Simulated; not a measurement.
## NbSiAs: do energies and stresses tell the same story?

Theory: DFT PBEsol, scalar-relativistic, plane waves, PAW.

Settings: cutoff 420 eV, Γ-centred mesh 10×10×6 on the computed 6-atom cell, Gaussian smearing of 0.10 eV; no spin polarisation.

Relaxed cell: P4/nmm, a = 3.476 Å, b = 3.476 Å, c = 7.872 Å, α = 90.00°, β = 90.00°, γ = 90.00°, 6 atoms in the primitive cell. Whether it is the stable form of this composition wasn't checked.

Energies at zero smearing and pressures from the stress tensor, at volumes with shape and atoms relaxed:
```csv
V (Å³/atom),E − E(first) (meV/atom),P (GPa)
13.949,0.00,28.07
14.424,-69.89,19.27
14.900,-115.68,11.78
15.375,-140.95,5.41
15.851,-148.77,0.00
16.326,-141.75,-4.60
16.802,-122.15,-8.48
17.436,-79.85,-12.69
```

Check P = −dE/dV between neighbouring volumes, and get the bulk modulus from the pressures alone.

With 1 eV/Å³ = 160.2 GPa:
```
middle V (Å³/atom)  −ΔE/ΔV (GPa) mean P (GPa)
            14.187        23.548        23.670
            14.662        15.428        15.528
            15.138         8.515         8.599
            15.613         2.635         2.705
            16.089        -2.366        -2.301
            16.564        -6.604        -6.540
            17.119       -10.691       -10.585
```

The two differ by 0.12 GPa at most. The mean of two end pressures misses the average over a step by about ΔV² P″/12, up to 0.12 GPa here; with that taken off 0.02 GPa remains. Around V = 15.851 Å³/atom, the two neighbours give B = −V ΔP/ΔV = 15.851 × 10.01 / 0.951 = 166.9 GPa, against B0 = 165.7 GPa from the Birch–Murnaghan fit of the energies.

Wall-clock times with 6 atoms in the input, where recorded: PBEsol fixed-volume relaxation (4 runs), 53 to 62 s each; PBEsol cell relaxation, 78 s; PBEsol single point, 84 s. They ran on one thread of Arm Neoverse V2. Launch command: `dft run input.yaml --threads 1 --pin off --max-ram 2560MiB --backend cpu --events-out ev --progress --plain --runs-dir out`. The times give a sense of scale, and aren't a controlled comparison. The hosts were shared with other jobs. The program was a development build.
